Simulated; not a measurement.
InS from LDA upwards

The starting cell is an entry of the Crystallography Open Database (1954):

```
CELL_PARAMETERS angstrom
4.44300 0.00000 0.00000
0.00000 10.64200 0.00000
0.00000 0.00000 3.94000
ATOMIC_POSITIONS crystal
In 0.12500 0.12100 0.00000
In 0.87500 0.87900 0.00000
In 0.62500 0.37900 0.50000
In 0.37500 0.62100 0.50000
S 0.99500 0.35500 0.00000
S 0.00500 0.64500 0.00000
S 0.49500 0.14500 0.50000
S 0.50500 0.85500 0.50000
```

Atoms and cell were relaxed at zero pressure with plane-wave PAW DFT (one set of PAW datasets, made under PBE, for all functionals; 420 eV; 6×4×8 Γ-centred mesh, fermi-dirac occupations of width 0.020 eV; no spin polarisation, no spin-orbit coupling, no dispersion correction), keeping the symmetry (Pnnm, No. 58).

Problem. Which functional gives the smallest cell, and how wide is the spread?

Solution. The relaxed conventional cells:

```tsv
functional	a (Å)	b (Å)	c (Å)	volume (Å³/atom)	formation energy (eV/atom)
LDA	4.273	10.600	3.918	22.18	-0.559
PBEsol	4.383	10.678	3.949	23.10	-0.535
PBE	4.866	10.694	4.000	26.02	-0.516
the entry	4.443	10.642	3.940	23.29	–
```

LDA gives the smallest volume and PBE the largest, 17.3 % more, the usual order, since LDA overbinds and PBE's gradient terms loosen the lattice. Against the entry's volume: LDA -4.7 %, PBEsol -0.8 %, PBE +11.7 %. No verdict is drawn from this: the entry is old or was flagged in a check, so the entry may be off as well as the functionals. The axis a stretches most from LDA to PBE (13.9 %), so it is the softest direction. The formation energies span 0.04 eV an atom, lowest under LDA.

Caveats: each relaxation keeps the start's symmetry, so a distorted cell may lie lower; computed cells are at 0 K with fixed nuclei, while the entry holds thermal expansion, often some tenths of a per cent in volume and more in soft crystals; formation energies are at zero smearing against the elements' usual phases under the same functional, gases as free molecules, uncorrected.

Cost: 4 timed runs behind this (inputs of 8 atoms) took 32 to 51 s of wall time each, on 2 threads of AMD EPYC 9R45 (Zen 5). Launch command: `dft run input.yaml --threads 2 --pin off --max-ram 5632MiB --backend cpu --events-out ev --progress --plain --runs-dir out`. The hosts were shared with other jobs. The program was a development build.
